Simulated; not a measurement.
Input and command of a calculation (plane waves; scalar-relativistic PAW potentials unless the input names others):

```yaml
crystal:
  lattice:
    - [3.5080216035, 0.0, 0.0]
    - [-1.7540108017, 3.0380358257, 0.0]
    - [0.0, 0.0, 4.9461221234]
  atoms:
    - { symbol: Sn, position: [0.0, 0.0, 0.0] }
    - { symbol: S, position: [0.6666666667, 0.3333333333, 0.2941635563] }
    - { symbol: S, position: [0.3333333333, 0.6666666667, 0.7058364437] }
basis:
  ecutwfc: 420
kpoints:
  mp-grid: { grid: [12, 12, 6] }
hamiltonian:
  xc: lda
scf:
  occupations: { method: fixed }
  max_iter: 100
output:
  forces: true
  eigenvalues: true
  stress: true
```

```bash
dft run input.yaml --threads 1 --pin off --max-ram 3072MiB --backend cpu --events-out ev --progress --plain --runs-dir out
```

Question: What will the program do with this input?

Answer: The program refuses it, because of a misspelt key (the key kpoints.mp_grid typed as mp-grid). With the key spelt rightly it is accepted.

Abridged log:
```
Error: YAML parse error: error: line 13 column 3: unknown field `mp-grid`, expected one of mp_grid, list, band_path, initial_grid, further_shifts
  --> <input>:13:3
   |
11 |   ecutwfc: 420
12 | kpoints:
13 |   mp-grid: { grid: [12, 12, 6] }
   |   ^ unknown field `mp-grid`, expected one of mp_grid, list, band_path, initial_grid, further_shifts
14 | hamiltonian:
15 |   xc: lda
   |
```